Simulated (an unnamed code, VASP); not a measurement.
## TiTe: VASP beside the unnamed code

INCAR

```
PREC = Accurate ; ENCUT = 520
EDIFF = 1E-7 ; ISMEAR = -1
SIGMA = 0.05 ; LREAL = False
LASPH = True ; NELM = 60
ALGO = Normal ; ISIF = 2
LWAVE = False ; LCHARG = False
GGA = PE ; NBANDS = 26
```

The input KPOINTS:

```
regular mesh
0
Gamma
  8 8 4
```

POSCAR

```
TiTe
1.0
    3.8925584295      0.0000000000      0.0000000000
   -1.9462792147      3.3710544856      0.0000000000
    0.0000000000      0.0000000000      6.4872596627
Te Ti
2 2
Direct
    0.6666666667      0.3333333333      0.7500000000
    0.3333333333      0.6666666667      0.2500000000
    0.0000000000      0.0000000000      0.5000000000
    0.0000000000      0.0000000000      0.0000000000
```

input.yaml

```yaml
crystal:
  lattice:
    - [3.8925584295, 0.0, 0.0]
    - [-1.9462792147, 3.3710544856, 0.0]
    - [0.0, 0.0, 6.4872596627]
  atoms:
    - { symbol: Te, position: [0.6666666667, 0.3333333333, 0.75] }
    - { symbol: Te, position: [0.3333333333, 0.6666666667, 0.25] }
    - { symbol: Ti, position: [0.0, 0.0, 0.5] }
    - { symbol: Ti, position: [0.0, 0.0, 0.0] }
hamiltonian:
  xc: pbe
  pseudopotentials: { kind: paw }
kpoints:
  mp_grid: { grid: [8, 8, 4] }
scf:
  occupations: { method: fermi_dirac, width: 0.05 }
output:
  forces: true
  stress: true
  eigenvalues: true
```

Change from the starting cell: volume scaled by 1.04.

Alike in both runs: task single point; functional PBE; k mesh 8 × 8 × 4; occupations fermi-dirac, width 0.05 eV; no spin polarisation.

|  | VASP | unnamed code |
| --- | --- | --- |
| version | VASP 6.6.1 | unnamed code |
| potentials or method | VASP PAW PBE potentials, release 64 (Te, Ti_sv) | unnamed-code PAW |
| plane-wave cutoff (eV) | 520 | 420 |
| valence electrons in the cell | 36 | 56 |

The unnamed code gave:

| Quantity | Value |
| --- | --- |
| gap on the k mesh at the Fermi level (eV) | none |
| pressure (GPa) | 3.6 |
| largest component of the traceless stress (GPa) | 3.06 |

Problem. Estimate VASP's values.

Solution. gap on the k mesh at the Fermi level (eV): none; pressure (GPa): 3.6; largest component of the traceless stress (GPa): 3.07.

A gap of «none» marks a metal or a gap that the smearing closes. With one functional, cell and mesh, what is left measures potentials, basis and numerics. The two sets of potentials don't hold the same shells in valence.

Spin-orbit coupling is left out, which matters for the levels of Te.

How long it took:

|  | VASP | unnamed code |
| --- | --- | --- |
| wall time | not given | 2.3 s |
| run on | 1 core | 2 threads |
| processor | Intel Xeon Platinum 8559C (Emerald Rapids) | Arm Neoverse V1 |
| launch command | `mpirun -np 1 vasp_std > vasp.out` | `dft run input.yaml --threads 2 --pin off --max-ram 5120MiB --backend cpu --events-out ev --progress --plain --runs-dir out` |

Each time is that of a single run on a host shared with other jobs, which can slow it. A time includes anything else that the run computed. The unnamed code was a development build. These times show the scale of the cost.
